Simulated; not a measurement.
# Two self-consistent states of Sr2CoReO6

Aim: solve Sr2CoReO6 (a database entry, slightly rescaled) from each of its saved states, at one geometry and mesh, and see which is lowest and how they differ.

Method: DFT, PBE, with U_eff = 4.29 eV on Co d, plane waves, PAW.

## (1) The system as given

Symmetry: I4/m, No. 87, tetragonal system. The conventional cell has a = 5.502 Å, b = 5.502 Å, c = 7.864 Å, α = 90.00°, β = 90.00°, γ = 90.00°. O (site symmetry m) has 1 Re at 1.89 Å and 1 Co at 2.03 Å and 2 Sr at 2.60 Å as nearest neighbours. Co (site symmetry 4/m) is surrounded by 6 O at 2.03 Å. Re (site symmetry 4/m) has 6 O at 1.89 to 1.91 Å as nearest neighbours. Around Sr (site symmetry -4) lie 12 O at 2.60 to 2.94 Å. O (site symmetry 4) is surrounded by 1 Re at 1.91 Å and 1 Co at 2.03 Å and 4 Sr at 2.75 Å.

In its conventional cell, by symmetry (the run takes the cell typed in the input):

```cif
data_structure
_symmetry_space_group_name_H-M 'I4/m'
_symmetry_Int_Tables_number 87
_cell_length_a 5.5022
_cell_length_b 5.5022
_cell_length_c 7.8645
_cell_angle_alpha 90.000
_cell_angle_beta 90.000
_cell_angle_gamma 90.000
_cell_volume 238.09
loop_
_atom_site_label
_atom_site_type_symbol
_atom_site_symmetry_multiplicity
_atom_site_Wyckoff_symbol
_atom_site_fract_x
_atom_site_fract_y
_atom_site_fract_z
_atom_site_occupancy
O1 O 8 h 0.28970 0.22820 0.00000 1
Co1 Co 2 a 0.00000 0.00000 0.00000 1
Re1 Re 2 b 0.50000 0.50000 0.00000 1
Sr1 Sr 4 d 0.00000 0.50000 0.25000 1
O2 O 4 e 0.00000 0.00000 0.25750 1
```

The states: A, no atom with a moment over 0.3 μB (no spin polarisation); B, Co5 up, Re6 down (collinear spin). Each run reads its own saved solution as saved_state.

## (2) Run from state A

Input file input.yaml:

```yaml
crystal:
  lattice:
    - [-2.7510809, 2.7510809, 3.93224908]
    - [2.7510809, -2.7510809, 3.93224908]
    - [2.7510809, 2.7510809, -3.93224908]
  atoms:
    - { symbol: O, position: [0.2282, 0.2897, 0.5179] }
    - { symbol: O, position: [0.2897, 0.7718, 0.0615] }
    - { symbol: O, position: [0.7718, 0.7103, 0.4821] }
    - { symbol: O, position: [0.7103, 0.2282, 0.9385] }
    - { symbol: Co, position: [0.0, 0.0, 0.0] }
    - { symbol: Re, position: [0.5, 0.5, 0.0] }
    - { symbol: Sr, position: [0.75, 0.25, 0.5] }
    - { symbol: Sr, position: [0.25, 0.75, 0.5] }
    - { symbol: O, position: [0.2575, 0.2575, 0.0] }
    - { symbol: O, position: [0.7425, 0.7425, 0.0] }
kpoints:
  mp_grid: { grid: [5, 5, 5], shift: [0, 0, 0] }
magnetization:
  spin_polarized: false
scf:
  occupations: { method: fermi_dirac, width: 0.01 }
  lower_state_search: "off"
  max_iter: 200
hamiltonian:
  pseudopotentials: { kind: paw }
  xc: pbe
  hubbard:
    projectors: all-electron-ortho-atomic
    sites: [{ species: Co, l: d, u_eff: 4.29 }]
basis:
  ecutwfc: 420
  fft_grid_basis: typed
output:
  forces: true
  stress: true
  eigenvalues: true
  bader: true
  populations: true
  elf: true
  write_potential: true
  volumetric_format: npy
  dos:
    e_range: [-12, 8]
    de: 0.05
    projected: { site_lists: { Co: [Co], O: [O], Re: [Re], Sr: [Sr] } }
checkpoint:
  read: saved_state
```

Output, shortened:

```text
Warning: checkpoint.read: basis.xc_grid differs: saved 1, current 2 (points along each axis for each point of the dense box; where the key is left out runs that use forces, runs that use the stress, dielectric runs by a finite field, finite-displacement phonons, runs of [...]
Warning: RAYON_NUM_THREADS=2 ignored (pool sized by the plan → 2); use --threads N
O: projections on atomic orbitals take those of the free atom [He] 2s2 2p4, of charge +0.00 (hamiltonian.pseudopotentials.projection_atoms); the dataset's partial waves leave at most 1.9e-8 of an orbital's norm unspanned inside its sphere
Co: projections on atomic orbitals take those of the free atom [Ne] 3s2 3p6 3d7 4s2, of charge +0.00 (hamiltonian.pseudopotentials.projection_atoms); the dataset's partial waves leave at most 1.4e-6 of an orbital's norm unspanned inside its sphere
Re: projections on atomic orbitals take those of the free atom [Kr 4d10 4f14] 5s2 5p6 5d5 6s2, of charge +0.00 (hamiltonian.pseudopotentials.projection_atoms); the dataset's partial waves leave at most 7.1e-5 of an orbital's norm unspanned inside its sphere
Sr: projections on atomic orbitals take those of the free atom [Ar 3d10] 4s2 4p6 5s2, of charge +0.00 (hamiltonian.pseudopotentials.projection_atoms); the dataset's partial waves leave at most 2.8e-6 of an orbital's norm unspanned inside its sphere
[...]
Pseudopotentials: kind: paw
Pseudopotential: O, paw, valence charge 6, recommended cutoff 420 eV (normal), O.paw
Pseudopotential: Co, paw, valence charge 17, recommended cutoff 420 eV (normal), Co.paw
[...]
SCF converged after 24 iterations
Free energy (F): -26489.630150 eV
[...]
E sigma→0 (E₀):  -26489.628064 eV
Entropy (-TS):   -0.004171 eV (-0.417 meV/atom)
Fermi energy:    13.283169 eV
[...]
--- Forces (eV/Å), atoms counted from 1 ---
  atom   1  O     -0.72892784    -1.23700532     0.00000000
  atom   2  O      1.23700532    -0.72892784    -0.00000000
  atom   3  O      0.72892784     1.23700532    -0.00000000
  atom   4  O     -1.23700532     0.72892784     0.00000000
  atom   5  Co     0.00000000     0.00000000     0.00000000
  atom   6  Re     0.00000000     0.00000000     0.00000000
  atom   7  Sr    -0.00000000     0.00000000    -0.00000000
  atom   8  Sr     0.00000000     0.00000000     0.00000000
[...]
--- Stress (GPa, compression-positive) ---
        6.587544       0.000001       0.000000
       -0.000001       6.587544      -0.000000
        0.000000      -0.000000       5.620336
  P = ⅓ Tr σ = 6.2651 GPa (62.651 kbar)
--- Band table (eV; the first three rows and the last of 21) ---
[...]
Occupation matrices written to <dir>
--- Löwdin populations: 10 sites ---
  site symbol       q [e]
     0      O      6.8825
     1      O      6.8825
     2      O      6.8825
     3      O      6.8825
     4     Co     15.9980
     5     Re     13.3569
     6     Sr      8.2972
     7     Sr      8.2972
     8      O      6.8896
     9      O      6.8896
  spilling = 0.008428 (of n_electrons = 88.000000)
--- Bader charges: 10 sites ---
  site symbol  charge [e]  shift [e]
     0      O     -1.1768     0.0010
     1      O     -1.1768     0.0010
     2      O     -1.1768     0.0010
     3      O     -1.1768     0.0010
     4     Co      1.2340     0.0001
     5     Re      2.6411     0.0057
     6     Sr      1.5999     0.0000
     7     Sr      1.5999     0.0000
     8      O     -1.1838     0.0008
     9      O     -1.1838     0.0008
  estimated error of the sums over rays = 3.9e-4 e
```

Run time: 62 s. Hardware: 2 threads of an x86-64 CPU, shared host; peak memory 0.66 GiB.

## (3) What state A looks like

States per cell by energy window, from dos.tsv and pdos.tsv (tetrahedra; eV from the Fermi level):

```tsv
from	to	total	Co d	O p	Re d
-8.0	-7.0	9.32	0.38	5.75	2.50
-7.0	-6.0	2.62	0.18	1.95	0.31
-6.0	-5.0	8.01	1.63	5.88	0.11
-5.0	-4.0	6.86	0.79	5.57	0.15
-4.0	-3.0	7.73	1.10	6.31	0.09
-3.0	-2.0	5.48	2.59	2.77	0.03
-2.0	-1.0	0.00	0.00	0.00	0.00
-1.0	0.0	1.83	0.72	0.36	0.59
0.0	1.0	8.19	2.38	2.45	2.85
1.0	2.0	0.00	0.00	0.00	0.00
2.0	3.0	0.00	0.00	0.00	0.00
3.0	4.0	0.58	0.00	0.02	0.03
```

By element, from the tables in the log (a charge is positive for electrons lost): Löwdin charges also hold the electrons that the projection spills.

```tsv
element	atoms	Bader charge (e)	Bader volume (Å³)	Löwdin charge (e)
O	6	-1.18	11.6 to 11.8	-0.89 to -0.88
Co	1	+1.23	8.7	+1.00
Re	1	+2.64	9.2	+1.64
Sr	2	+1.60	15.5	+1.70
```

The Löwdin projection spills 0.8 % of the electrons and depends on the orbitals chosen; where it disagrees with Bader's partition, neither is an observable.

Occupation eigenvalues of the Hubbard shells:

```tsv
atom	shell	spin	eigenvalues
Co5	d	each	0.36 0.44 0.98 0.98 0.99
```

## (4) Run from state B

Edit input.yaml of step 2 so:

```diff
@@ -10,4 +10,4 @@
     - { symbol: O, position: [0.7103, 0.2282, 0.9385] }
-    - { symbol: Co, position: [0.0, 0.0, 0.0] }
-    - { symbol: Re, position: [0.5, 0.5, 0.0] }
+    - { symbol: Co, position: [0.0, 0.0, 0.0], spin: 3.0 }
+    - { symbol: Re, position: [0.5, 0.5, 0.0], spin: 2.0 }
     - { symbol: Sr, position: [0.75, 0.25, 0.5] }
@@ -16,6 +16,21 @@
     - { symbol: O, position: [0.7425, 0.7425, 0.0] }
+  symmetry: { detect: false, time_reversal: true }
 kpoints:
   mp_grid: { grid: [5, 5, 5], shift: [0, 0, 0] }
+  band_path:
+    path:
+      - [0.0, 0.0, 0.0]
+      - [0.0, 0.0, 0.5]
+      - [0.25, 0.25, 0.25]
+      - [0.0, 0.5, 0.0]
+      - [0.0, 0.0, 0.0]
+      - [0.5, 0.5, -0.5]
+      - [0.37236711, 0.62763289, -0.37236711]
+      - [-0.37236711, 0.37236711, 0.37236711]
+      - [0.0, 0.0, 0.0]
+      - [0.0, 0.0, 0.5]
+      - [-0.24473421, 0.24473421, 0.5]
+    npoints: 6
 magnetization:
-  spin_polarized: false
+  spin_polarized: true
 scf:
```

Output, shortened:

```text
Warning: checkpoint.read: basis.xc_grid differs: saved 1, current 2 (points along each axis for each point of the dense box; where the key is left out runs that use forces, runs that use the stress, dielectric runs by a finite field, finite-displacement phonons, runs of [...]
Warning: RAYON_NUM_THREADS=2 ignored (pool sized by the plan → 2); use --threads N
O: projections on atomic orbitals take those of the free atom [He] 2s2 2p4, of charge +0.00 (hamiltonian.pseudopotentials.projection_atoms); the dataset's partial waves leave at most 1.9e-8 of an orbital's norm unspanned inside its sphere
Co: projections on atomic orbitals take those of the free atom [Ne] 3s2 3p6 3d7 4s2, of charge +0.00 (hamiltonian.pseudopotentials.projection_atoms); the dataset's partial waves leave at most 1.4e-6 of an orbital's norm unspanned inside its sphere
[...]
  P = ⅓ Tr σ = 11.2400 GPa (112.400 kbar)
--- Band table (eV; the first three rows and the last of 126) ---
[...]
Occupation matrices written to <dir>
--- Löwdin populations: 10 sites ---
  site symbol       q [e]    m [muB]
     0      O      6.9204     0.0143
     1      O      6.9208     0.0140
     2      O      6.9204     0.0143
     3      O      6.9208     0.0140
     4     Co     15.7752     2.6075
     5     Re     13.3075    -0.6236
     6     Sr      8.2974    -0.0181
     7     Sr      8.2974    -0.0181
     8      O      6.9342     0.0140
     9      O      6.9342     0.0140
  spilling = 0.008770 (of n_electrons = 88.000000)
--- Bader charges: 10 sites ---
  site symbol  charge [e]  shift [e]    m [muB]
     0      O     -1.2071     0.0010     0.0005
     1      O     -1.2075     0.0010     0.0002
     2      O     -1.2071     0.0010     0.0005
     3      O     -1.2075     0.0010     0.0002
     4     Co      1.3711     0.0003     2.6362
     5     Re      2.7060     0.0058    -0.6011
     6     Sr      1.5969     0.0000    -0.0175
     7     Sr      1.5969     0.0000    -0.0175
     8      O     -1.2209     0.0008    -0.0007
     9      O     -1.2209     0.0008    -0.0007
  estimated error of the sums over rays = 3.7e-4 e
```

It took 3.7 min on 2 threads of an x86-64 CPU, shared host; peak memory 1.3 GiB.

## (5) What state B looks like

Counts of states in windows (eV from the Fermi level; tetrahedra), total and projected:

```tsv
from	to	total	up	down	Co d	O p	Re d
-8.0	-7.0	6.27	2.89	3.38	0.63	3.67	1.48
-7.0	-6.0	6.30	4.19	2.11	1.15	3.57	1.22
-6.0	-5.0	5.79	2.59	3.20	1.30	4.01	0.17
-5.0	-4.0	5.99	2.92	3.08	0.78	4.71	0.13
-4.0	-3.0	9.36	4.88	4.48	0.96	7.91	0.10
-3.0	-2.0	6.08	3.30	2.77	1.69	4.13	0.08
-2.0	-1.0	0.60	0.47	0.12	0.21	0.36	0.00
-1.0	0.0	1.00	0.00	1.00	0.09	0.32	0.50
0.0	1.0	4.91	2.91	2.01	0.07	1.85	2.68
1.0	2.0	1.09	0.09	1.00	0.85	0.12	0.09
2.0	3.0	1.52	0.00	1.52	1.16	0.10	0.12
3.0	4.0	0.80	0.15	0.64	0.39	0.06	0.02
4.0	5.0	3.89	1.93	1.95	0.05	0.32	0.58
```

Gathered by element (positive charge: electrons given up): Löwdin charges also hold the electrons that the projection spills.

```tsv
element	atoms	Bader charge (e)	Bader volume (Å³)	Löwdin charge (e)	Bader moment, size (μB)
O	6	-1.22 to -1.21	11.7 to 11.9	-0.94 to -0.92	0.00
Co	1	+1.37	8.4	+1.23	2.64
Re	1	+2.71	9.1	+1.69	0.60
Sr	2	+1.60	15.5	+1.70	0.02
```

Löwdin charges rest on a small set of atomic orbitals that misses 0.9 % of the electrons, so they need not add up to the cell's charge and can differ from Bader's even in sign.

Occupation eigenvalues of the Hubbard shells:

```tsv
atom	shell	spin	eigenvalues
Co5	d	up	0.99 0.99 0.99 0.99 0.99
Co5	d	down	0.11 0.12 0.14 0.98 0.98
```

The main site moments: Co5 up, Re6 down.

## (6) Comparison

```tsv
state	free energy (meV/atom)	largest site moment (μB)	size of the net moment (μB/cell)	gap (eV)	pressure (GPa)	largest force (eV/Å)	SCF cycles
A	188.6	–	–	metal	6.3	1.44	24
B	0.0	2.51	2.00	half-metal	11.2	0.30	21
```

**Reading.** State B lies lowest, 188.6 meV per atom under state A. They differ in kind: A is a metal, B is a half-metal. Spin-orbit coupling, left out here, can change that for 5d elements. At the same volume their pressures differ by 5.0 GPa, the state with the larger moments having the higher pressure, so it wants the larger volume. Not all runs allow spin: where it is off, the gap in energy is mostly the cost of forbidding moments, not two ends of one search.

Limits of this run: the k mesh is coarse for a cell without a gap.
